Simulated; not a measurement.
# ScCu2 (I4/mmm): equation of state

Aim: energy against volume of ScCu2 in PBE, for its equilibrium volume and stiffness.

Program: an electronic-structure code. These are calculated values, not measurements. Logs are shortened: lines on timing, memory, paths and dates and some standing lists are left out, and cuts for length are marked.

## 1. The crystal as given

Symmetry: I4/mmm, No. 139, tetragonal system. The conventional cell has a = 3.276 Å, b = 3.276 Å, c = 8.326 Å, α = 90.00°, β = 90.00°, γ = 90.00°. Around Cu (site symmetry 4mm) lie 5 Cu at 2.64 to 2.89 Å and 5 Sc at 2.72 to 2.73 Å. Sc (site symmetry 4/mmm) has 10 Cu at 2.72 to 2.73 Å as nearest neighbours.

The cell comes from a database or a generator and needn't be the stable form of this composition.

## 2. Single point, PBE, 14.00 Å³/atom (volume scaled by 0.94)

Input file input.yaml:

```yaml
crystal:
  lattice:
    - [-1.6044956757, 1.6044956757, 4.0779333801]
    - [1.6044956757, -1.6044956757, 4.0779333801]
    - [1.6044956757, 1.6044956757, -4.0779333801]
  atoms:
    - { symbol: Cu, position: [0.32615544, 0.32615544, 0.0] }
    - { symbol: Cu, position: [0.67384456, 0.67384456, 0.0] }
    - { symbol: Sc, position: [0.0, 0.0, 0.0] }
hamiltonian:
  xc: pbe
  pseudopotentials: { kind: paw }
kpoints:
  mp_grid: { grid: [11, 11, 11] }
scf:
  occupations: { method: fermi_dirac, width: 0.05 }
output:
  forces: true
  stress: true
  eigenvalues: true
```

Potentials or basis: built-in PAW.

The run is started by

```bash
$ dft run input.yaml --threads 2 --pin off --max-ram 5120MiB --backend cpu --events-out ev --progress --plain --runs-dir out
```

Log:

```text
Warning: RAYON_NUM_THREADS=2 ignored (pool sized by the plan → 2); use --threads N
basis.fft_grid_basis auto: the FFT boxes are laid along the combinations [[1, 0, 1], [0, 1, 1], [0, 0, 1]] of the cell's own vectors, 3.209, 3.209 and 4.667 Å long. The dense box has 24×24×32 points. Along the cell's own vectors, as sized, it would have 32×32×32, 1.78 times as many. Of the 16 symmetry operations that the crystal satisfies within crystal.symmetry.tolerance (time reversal apart; of a slab, those that keep its plane) the dense box along the cell's own vectors carries 16, and the one as laid loses 12 of those. basis.fft_grid_basis: typed keeps the cell's own vectors: state it where this run's energies or levels are differenced outside the engine with another run's, or held beside a run that keeps those vectors.
Engine: dft, aarch64-unknown-linux-gnu
Pseudopotentials: kind: paw
Pseudopotential: Cu, paw, valence charge 19, recommended cutoff 420 eV (normal), Cu.paw
Pseudopotential: Sc, paw, valence charge 11, recommended cutoff 420 eV (normal), Sc.paw
Functional definition: PBE
  parameter kappa = 0.804
  parameter beta = 0.06672455060314922
  exchange = pbe_x(kappa = kappa, mu = beta*pi^2/3)
  correlation = pbe_c(beta = beta)
Crystal: 3 atoms, lattice volume = 41.993 Å³
Basis set: ecut = 420 eV, 809 PW (Γ), FFT grids on a1+a3, a2+a3, a3, exchange–correlation on 48×48×64 points (8 copies of the dense FFT grid, shifted against one another)
Bands: 30, of which v1, the nominal top of the filled ones, is band 25 counted from 1 (24 counted from 0)
Symmetry: 16 space group operations
Space group: I4/mmm (ITA 139), of the structure as read, at distance tolerance 3.5e-5 Å
k-points: 126 of 1331
Non-local potential: Cu, projectors of the file, l = 0: 3, l = 1: 2, l = 2: 3, l = 3: 1
Non-local potential: Sc, projectors of the file, l = 0: 3, l = 1: 2, l = 2: 3, l = 3: 1
PAW form: soft (Blöchl's): semilocal exchange-correlation on the pseudo side does not see the compensation charge
PAW one-centre angular grid: Cu, 590 points (default); XC on 64 Gauss nodes
PAW one-centre angular grid: Sc, 590 points (default); XC on 64 Gauss nodes
Initial density: superposition of atomic densities (neutral atoms: chi_scale 0, normalization atom), corrected by the library's trained network
Initial wavefunctions: pseudopotential atomic-orbital guess
Functional: x = pbe(κ = 0.804, μ = 0.2195149727645171), c = pbe(β = 0.06672455060314922)
SCF iter   1: F=—  HF=-15386.839890 eV  |F-HF|=—  |Δ(HF+E_count)|=         —  Δρ=3.04e-3  dr2=3.61e-3  ethr=1.77e-3  ⟨swp⟩=3.6  Hψ=12221  notcnv=0
preconditioner: auto → Kerker (q_TF=auto, 2.799 Å⁻¹)  [metal: Δε(μ)=0.041 eV  Ē_g=10.783 eV  σ=0.050 eV  W_gap=0.20  n_scr=14 (ndim 8)  ℏωp=31.9 eV  f_vac=0.000  D(μ)=1.04/eV (n_scr^D=10)]
SCF iter   2: F=—  HF=-15386.839793 eV  |F-HF|=—  |Δ(HF+E_count)|=   9.65e-5  Δρ=1.86e-3  dr2=1.51e-3  ethr=7.37e-6  ⟨swp⟩=2.0  Hψ=6855  notcnv=0
SCF iter   3: F=—  HF=-15386.839622 eV  |F-HF|=—  |Δ(HF+E_count)|=   1.71e-4  Δρ=2.57e-4  dr2=3.36e-5  ethr=3.08e-6  ⟨swp⟩=2.0  Hψ=5102  notcnv=0
SCF iter   4: F=—  HF=-15386.839628 eV  |F-HF|=—  |Δ(HF+E_count)|=   5.37e-6  Δρ=2.12e-4  dr2=9.76e-6  ethr=6.85e-8  ⟨swp⟩=2.0  Hψ=5263  notcnv=0
SCF iter   5: F=—  HF=-15386.839626 eV  |F-HF|=—  |Δ(HF+E_count)|=   1.75e-6  Δρ=2.98e-5  dr2=2.80e-7  ethr=1.99e-8  ⟨swp⟩=2.0  Hψ=5086  notcnv=0
SCF iter   6: F=-15386.839626 eV  HF=-15386.839626 eV  |F-HF|=1.20e-7  |Δ(HF+E_count)|=   5.16e-8  Δρ=1.78e-5  dr2=9.41e-8  ethr=2.04e-10  ⟨swp⟩=6.3  Hψ=15714  notcnv=0
SCF 1 converged in 6 iterations: F = -15386.839626 eV  dr2 = 9.41e-8
SCF converged after 6 iterations
Free energy (F): -15386.839626 eV
Harris-Foulkes:  -15386.839626 eV  (|F-HF|=1.20e-7)
Internal energy: -15386.830838 eV  (E = F + TS)
E sigma→0 (E₀):  -15386.835232 eV
Entropy (-TS):   -0.008788 eV (-2.929 meV/atom)
Fermi energy:    15.293883 eV
--- Per-component energies (eV) ---
  E_band       = -894.110393
  E_kinetic    = 865.716367
  E_local      = -9731.999235  (includes V_loc(G=0)·N_el)
  E_nonlocal   = 853.976992
  E_hartree    = 4245.233497
  E_xc         = -286.367344
  E_vxc        = -364.209307  (∫ρ·V_xc dr)
  E_paw        = -4274.862795  (= ΣΔE_a)
  E_vpaw       = -1008.098736  (= ΣTr[D̂ρ^β])
  E_aug_tail   = 0.000502  (compensation charges beyond the density's cutoff)
  E_ewald      = -7058.528821
  E_smearing   = -0.008788  (= −TS)
  E_closure    = 0.000000  (closes the sum)
  Σ components = -15386.839626   (vs F -15386.839626, Δ=0.00e0)
--- Forces (eV/Å), atoms counted from 1 ---
  atom   1  Cu    -0.00000000    -0.00000000     0.02196148
  atom   2  Cu     0.00000000     0.00000000    -0.02196148
  atom   3  Sc     0.00000000     0.00000000    -0.00000000
  max |Σ_I F_I| component: 6.94e-18 eV/Å
--- Stress (GPa, compression-positive) ---
       10.542507      -0.000000      -0.000000
       -0.000000      10.542507      -0.000000
        0.000000       0.000000      10.972219
  P = ⅓ Tr σ = 10.6857 GPa (106.857 kbar)
--- Band table (eV; the first three rows and the last of 126) ---
  k-point 0: bands = ["-97.7653", "-97.7573", "-55.1509", "-55.1275", "-55.1267", "-55.1267", "-55.0954", "-55.0954", "-33.8363", "-12.5398", "-12.3781", "-12.3781", "7.1605", "11.1510", "11.5082", "11.6655", "11.7279", "12.0553", "12.1098", "12.1098", "12.2548", "12.2548", "12.8645", "14.3436", "16.1001", "17.1385", "17.1385", "17.9724", "18.9163", "22.5816"]
  k-point 1: bands = ["-97.7650", "-97.7576", "-55.1509", "-55.1324", "-55.1272", "-55.1198", "-55.0979", "-55.0954", "-33.8320", "-12.5349", "-12.4001", "-12.3972", "7.4308", "11.1757", "11.5197", "11.5910", "11.7512", "11.9233", "12.0764", "12.1129", "12.2650", "12.4076", "12.8291", "14.4955", "16.2027", "16.7048", "16.9100", "18.6732", "18.7272", "22.4986"]
  k-point 2: bands = ["-97.7641", "-97.7583", "-55.1508", "-55.1352", "-55.1287", "-55.1115", "-55.1046", "-55.0951", "-33.8206", "-12.5223", "-12.4563", "-12.4483", "8.1943", "11.2572", "11.4192", "11.5101", "11.7973", "11.8633", "11.9610", "12.1245", "12.2314", "12.5751", "12.8342", "14.8744", "16.2844", "16.3926", "16.5341", "17.9734", "19.6768", "22.4604"]
  k-point 125: bands = ["-97.7647", "-97.7579", "-55.1431", "-55.1376", "-55.1267", "-55.1251", "-55.0955", "-55.0953", "-33.8328", "-12.5578", "-12.4005", "-12.3760", "9.0471", "10.3107", "10.8109", "10.9597", "11.7737", "11.8594", "11.9753", "12.3000", "12.4406", "12.5470", "12.7607", "12.9110", "16.1606", "17.8947", "18.2084", "18.3485", "18.6329", "20.6751"]
```

It took 2.8 s on 2 threads of Arm Neoverse V2, shared host; peak memory 0.41 GiB.

What came out:

- Free energy: -15386.8396 eV
- Pressure: 10.7 GPa
- Largest force: 0.022 eV/Å
- Band gap on the k mesh: none (metal or under the smearing width)

## 3. Single point, PBE, 14.30 Å³/atom (volume scaled by 0.96)

input.yaml: that of step 2 with these lines changed.

```diff
@@ -2,5 +2,5 @@
   lattice:
-    - [-1.6044956757, 1.6044956757, 4.0779333801]
-    - [1.6044956757, -1.6044956757, 4.0779333801]
-    - [1.6044956757, 1.6044956757, -4.0779333801]
+    - [-1.6157953133, 1.6157953133, 4.1066521671]
+    - [1.6157953133, -1.6157953133, 4.1066521671]
+    - [1.6157953133, 1.6157953133, -4.1066521671]
   atoms:
```

Potentials or basis: built-in PAW.

The run is started by

```bash
$ dft run input.yaml --threads 2 --pin off --max-ram 5120MiB --backend cpu --events-out ev --progress --plain --runs-dir out
```

It took 3 s on 2 threads of Arm Neoverse V2, shared host; peak memory 0.41 GiB.

Results (log left out):

```
Free energy            : -15386.8908 eV
Pressure               : 7.7 GPa
Largest force          : 0.021 eV/Å
Band gap on the k mesh : none (metal or under the smearing width)
```

## 4. Single point, PBE, 14.59 Å³/atom (volume scaled by 0.98)

input.yaml: that of step 3 with these lines changed.

```diff
@@ -2,5 +2,5 @@
   lattice:
-    - [-1.6157953133, 1.6157953133, 4.1066521671]
-    - [1.6157953133, -1.6157953133, 4.1066521671]
-    - [1.6157953133, 1.6157953133, -4.1066521671]
+    - [-1.6269390814, 1.6269390814, 4.1349748011]
+    - [1.6269390814, -1.6269390814, 4.1349748011]
+    - [1.6269390814, 1.6269390814, -4.1349748011]
   atoms:
```

The run is started by

```bash
$ dft run input.yaml --threads 2 --pin off --max-ram 5120MiB --backend cpu --events-out ev --progress --plain --runs-dir out
```

Run time: 3.2 s. Hardware: 2 threads of Arm Neoverse V2, shared host; peak memory 0.41 GiB.

The run converged. Its results:

```
Free energy            : -15386.9262 eV
Pressure               : 5.0 GPa
Largest force          : 0.020 eV/Å
Band gap on the k mesh : none (metal or under the smearing width)
```

## 5. Single point, PBE, 14.89 Å³/atom

input.yaml: that of step 4 with these lines changed.

```diff
@@ -2,5 +2,5 @@
   lattice:
-    - [-1.6269390814, 1.6269390814, 4.1349748011]
-    - [1.6269390814, -1.6269390814, 4.1349748011]
-    - [1.6269390814, 1.6269390814, -4.1349748011]
+    - [-1.6379322465, 1.6379322465, 4.1629146676]
+    - [1.6379322465, -1.6379322465, 4.1629146676]
+    - [1.6379322465, 1.6379322465, -4.1629146676]
   atoms:
@@ -20 +20,5 @@
   eigenvalues: true
+  write_density: true
+  write_potential: true
+  elf: true
+  volumetric_format: npy
```

The run is started by

```bash
$ dft run input.yaml --threads 2 --pin off --max-ram 5120MiB --backend cpu --events-out ev --progress --plain --runs-dir out
```

It took 4.8 s on 2 threads of Arm Neoverse V2, shared host; peak memory 0.43 GiB.

Results (log left out):

| Item | Value |
| --- | --- |
| Free energy | -15386.9475 eV |
| Pressure | 2.6 GPa |
| Largest force | 0.020 eV/Å |
| Band gap on the k mesh | none (metal or under the smearing width) |

## 6. Single point, PBE, 15.19 Å³/atom (volume scaled by 1.02)

Input file input.yaml:

```yaml
crystal:
  lattice:
    - [-1.648779796, 1.648779796, 4.1904844424]
    - [1.648779796, -1.648779796, 4.1904844424]
    - [1.648779796, 1.648779796, -4.1904844424]
  atoms:
    - { symbol: Cu, position: [0.32615544, 0.32615544, 0.0] }
    - { symbol: Cu, position: [0.67384456, 0.67384456, 0.0] }
    - { symbol: Sc, position: [0.0, 0.0, 0.0] }
hamiltonian:
  xc: pbe
  pseudopotentials: { kind: paw }
kpoints:
  mp_grid: { grid: [11, 11, 11] }
scf:
  occupations: { method: fermi_dirac, width: 0.05 }
output:
  forces: true
  stress: true
  eigenvalues: true
```

Potentials or basis: built-in PAW.

The run is started by

```bash
$ dft run input.yaml --threads 2 --pin off --max-ram 5120MiB --backend cpu --events-out ev --progress --plain --runs-dir out
```

Wall time 3.3 s (2 threads of Arm Neoverse V2, shared host); peak memory 0.42 GiB.

The run converged. Its results:

```
Free energy            : -15386.9562 eV
Pressure               : 0.5 GPa
Largest force          : 0.020 eV/Å
Band gap on the k mesh : none (metal or under the smearing width)
```

## 7. Single point, PBE, 15.49 Å³/atom (volume scaled by 1.04)

input.yaml: that of step 6 with these lines changed.

```diff
@@ -2,5 +2,5 @@
   lattice:
-    - [-1.648779796, 1.648779796, 4.1904844424]
-    - [1.648779796, -1.648779796, 4.1904844424]
-    - [1.648779796, 1.648779796, -4.1904844424]
+    - [-1.6594864584, 1.6594864584, 4.2176961428]
+    - [1.6594864584, -1.6594864584, 4.2176961428]
+    - [1.6594864584, 1.6594864584, -4.2176961428]
   atoms:
```

The run is started by

```bash
$ dft run input.yaml --threads 2 --pin off --max-ram 5120MiB --backend cpu --events-out ev --progress --plain --runs-dir out
```

Wall time 3.4 s (2 threads of Arm Neoverse V2, shared host); peak memory 0.42 GiB.

Results (log left out):

```yaml
Free_energy: -15386.9534 eV
Pressure: -1.4 GPa
Largest_force: 0.021 eV/Å
Band_gap_on_the_k_mesh: none (metal or under the smearing width)
```

## 8. Single point, PBE, 15.78 Å³/atom (volume scaled by 1.06)

input.yaml: that of step 7 with these lines changed.

```diff
@@ -2,5 +2,5 @@
   lattice:
-    - [-1.6594864584, 1.6594864584, 4.2176961428]
-    - [1.6594864584, -1.6594864584, 4.2176961428]
-    - [1.6594864584, 1.6594864584, -4.2176961428]
+    - [-1.6700567208, 1.6700567208, 4.2445611737]
+    - [1.6700567208, -1.6700567208, 4.2445611737]
+    - [1.6700567208, 1.6700567208, -4.2445611737]
   atoms:
```

The run is started by

```bash
$ dft run input.yaml --threads 2 --pin off --max-ram 5120MiB --backend cpu --events-out ev --progress --plain --runs-dir out
```

It took 3.4 s on 2 threads of Arm Neoverse V2, shared host; peak memory 0.41 GiB.

It converged, with:

```yaml
Free_energy: -15386.9404 eV
Pressure: -3.2 GPa
Largest_force: 0.022 eV/Å
Band_gap_on_the_k_mesh: none (metal or under the smearing width)
```

## 9. Equation of state, PBE

Potentials or basis: built-in PAW.

This step only gathers the single runs of the series.

What came out:

```
Equilibrium volume                        : 15.26 Å³/atom
Bulk modulus at fixed shape and positions : 102 GPa
Pressure derivative of the bulk modulus   : 4.5
```

Energy against volume, from the lowest point:
```csv
volume (Å³/atom),energy (meV/atom)
13.998,38.84
14.295,21.79
14.593,9.98
14.891,2.87
15.189,0.00
15.487,0.93
15.785,5.27
```

Caveat: the cell was scaled at fixed shape and fractional positions, which overstates the stiffness of a crystal with free parameters, most of all of layers and chains.
